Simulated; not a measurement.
## CdTe: the change of pressure and energy above lowest point with volume scale

Free energy against uniform scaling of the volume at fixed shape and fractions; periodic cell, basis, potentials, k mesh and filling as listed. The results are calculated, by an electronic-structure code.

The cell before it is scaled or strained (space group Cmcm, No. 63):
```
cell vectors (Å)
   3.0653    -3.0946     0.0000
   3.0653     3.0946     0.0000
   0.0000     0.0000     6.0907
atoms (fractions of the cell vectors)
Cd  0.27703  0.72297  0.75000
Cd  0.72297  0.27703  0.25000
Te  0.76614  0.23386  0.75000
Te  0.23386  0.76614  0.25000
```

Settings of every row: functional LDA; dispersion none; potentials PAW; wave cutoff 500 eV; density cutoff 2000 eV; k mesh 6x6x4; k shift 0x0x0; occupations fermi dirac; smearing width 0.1 eV; spin none.

Limits: coarse k mesh, up to 40 meV an atom off; minimum outside the range; no spin-orbit coupling, which can matter with elements this heavy; the cell comes from a prototype or a list of computed structures and needn't be the stable phase.

| row | volume scale | V (Å³/atom) | pressure (GPa) | energy above lowest point (meV/atom) |
| --- | --- | --- | --- | --- |
| 1 | 0.94 | 27.155 | -2.21 | 0 |
| 2 | 0.96 | 27.732 | ? | ? |
| 3 | 0.98 | 28.31 | -4.08 | 23 |
| 4 | 1 | 28.888 | -4.84 | 39.1 |
| 5 | 1.02 | 29.466 | -5.5 | 57.8 |
| 6 | 1.04 | 30.043 | -6.08 | 78.7 |
| 7 | 1.06 | 30.621 | -6.59 | 101.6 |

Question: what pressure and energy above lowest point should row 2 give?

Worked fit of pressure. Take u = (V_r/V)^(2/3) − 1 with V_r = 29.177 Å³ an atom, which is twice the finite (Eulerian) strain; such expansions in the strain, on which the Birch-Murnaghan equation of state is built, carry the rest volume and the bulk modulus. The shown rows have u = 0.04904, 0.02031, 0.00666, -0.00655, -0.01931, -0.03169. Least squares give pressure = −5.181 + 50.09 × u + 191.9 × u² + 451 × u³ GPa; a parabola predicts inner rows, each left out in turn, worse (root mean square 0.009 against 0.0019 GPa). All shown rows lie on it to the printed digit. The withheld row has u = 0.03444, so the fit gives −5.181 + 50.09 × (0.03444) + 191.9 × (0.03444)² + 451 × (0.03444)³ = -3.21 GPa.

The calculation gave -3.21 GPa. The fit meets it to the printed digit.

Worked fit of energy above lowest point. Take u = (V_r/V)^(2/3) − 1 with V_r = 29.177 Å³ an atom, which is twice the finite (Eulerian) strain; such expansions in the strain, on which the Birch-Murnaghan equation of state is built, carry the rest volume and the bulk modulus. The shown rows have u = 0.04904, 0.02031, 0.00666, -0.00655, -0.01931, -0.03169. Least squares give energy above lowest point = 48.15 − 1416.1 × u + 8661 × u² + 3949 × u³ meV/atom; a parabola predicts inner rows, each left out in turn, worse (root mean square 0.078 against 0.009 meV/atom). All shown rows lie on it to the printed digit. The withheld row has u = 0.03444, so the fit gives 48.15 − 1416.1 × (0.03444) + 8661 × (0.03444)² + 3949 × (0.03444)³ = 9.8 meV/atom.

The calculation gave 9.8 meV/atom. The fit meets it to the printed digit.

Run times: 7 timed runs behind this (inputs of 4 atoms) needed 8.4 to 18 s of wall time each (median 15 s), on one thread of Intel Xeon at 2.3 GHz. The hosts were shared, and the program was a development build.
